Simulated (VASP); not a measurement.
The system is Ti2FeS4 (Heideite).

```
Ti Fe S
1.0
     6.66979   -1.71850    0.00000
     6.66979    1.71850    0.00000
    -2.64731    0.00000    5.33197
Ti Fe S
2 1 4
Direct
  0.25000 0.25000 0.25000
  0.75000 0.75000 0.75000
  0.00000 0.00000 0.00000
  0.37500 0.37500 0.04167
  0.62500 0.62500 0.95833
  0.87500 0.87500 0.54167
  0.12500 0.12500 0.45833
```

Base run:

```yaml
Program: VASP 6.6.1
Functional: PBEsol
Potentials_or_basis: VASP PAW PBE potentials, release 64 (Ti_sv, Fe, S)
Cutoff: 520 eV
k_mesh: 10 × 10 × 6
Occupations: fermi-dirac, width 0.05 eV
Spin: collinear spin, ferromagnetic start
Starting_moments: "[1.0, 1.0, 4.0, 0.0, 0.0, 0.0, 0.0] μB"
```

Its results: band gap on the k mesh none (metal or under the smearing width); pressure -9.2 GPa; largest force 0.639 eV/Å.

Task: The run is repeated on the same cell with these changes: spin from collinear spin, ferromagnetic start to no spin polarisation. What comes out?

Result: Band gap on the k mesh none (metal or under the smearing width); pressure -13.6 GPa; largest force 0.851 eV/Å.

Caveats: the PAW data sets were made with another functional, which shifts forces and pressure a little; the cell's inner coordinates are idealised or old, which leaves forces on the atoms; a cell with one magnetic atom can't hold antiferromagnetic order, which such compounds often take (some runs).

Time and hardware: of two timed runs behind this (inputs of 7 atoms), the shorter needed 34 min of wall time and the longer 79 min, on one MPI rank of Intel Xeon Platinum 8488C (Sapphire Rapids). Launch command: `mpirun -np 1 vasp_std > vasp.out`. The hosts were shared with other jobs, which can slow a run.
